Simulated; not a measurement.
Method: DFT PBE, scalar-relativistic, plane waves, PAW. Settings: cutoff 420 eV, Γ-centred meshes spaced at most about 0.3 Å⁻¹, and about 0.25 Å⁻¹ or finer for metals (2π included), Gaussian smearing. Collinear spin in cells that started with moments and kept them past the coarse steps, no spin elsewhere.

All energies are static (0 K, no zero-point motion). Lower structures may exist.

Task: Which of these relaxed structures of LiTiO2 is the lowest in energy?
A. Space group R-3m (No. 166), trigonal, a = 2.912 Å, c = 14.992 Å. Li is surrounded by 6 O at 2.13 Å, 6 Li at 2.91 Å and 6 Ti at 3.01 Å; around Ti lie 6 O at 2.06 Å, 6 Ti at 2.91 Å and 6 Li at 3.01 Å; around O lie 3 Ti at 2.06 Å and 3 Li at 2.13 Å.
B. Space group I4_1/amd (No. 141), tetragonal, a = 4.068 Å, c = 8.500 Å. Around Li lie 6 O at 2.03–2.14 Å, 8 Ti at 2.88–2.94 Å and 4 Li at 2.94 Å; Ti has 6 O at 2.03–2.11 Å, 8 Li at 2.88–2.94 Å and 4 Ti at 2.94 Å; O has 3 Ti at 2.03–2.11 Å and 3 Li at 2.03–2.14 Å.

Result: B. It has Li and Ti ordered on rock salt sites, space group I4_1/amd (No. 141); the next, A, with Li and Ti ordered on rock salt sites, space group R-3m (No. 166), lies 26 meV/atom higher. Counting O atoms around Li and Ti (those within 1.25 times the shortest such distance or 1.15 times the sum of covalent radii), the lowest and the next both have Li 6, Ti 6.

In such compounds of Ti a zero gap at this level may well be an artefact, since no Hubbard U is applied. The I4_1/amd cell at 8.8 Å³/atom was relaxed from a Materials Project cell. The R-3m cell at 9.2 Å³/atom was relaxed from a Materials Project cell. Some structure types and database cells were kept out of the candidates from the start, so a known form may be missing.

Run times: of two of the runs behind this (PBE cell relaxation; inputs of 4 to 8 atoms), the shorter needed 4.3 min of wall time and the longer 5.3 min, on one thread of Intel Xeon Platinum 8259CL (Skylake/Cascade Lake). Launch command: `dft run input.yaml --threads 1 --pin off --max-ram 2560MiB --backend cpu --events-out ev --progress --plain --runs-dir out`. The hosts were shared, so the times are rough. The program was a development build.
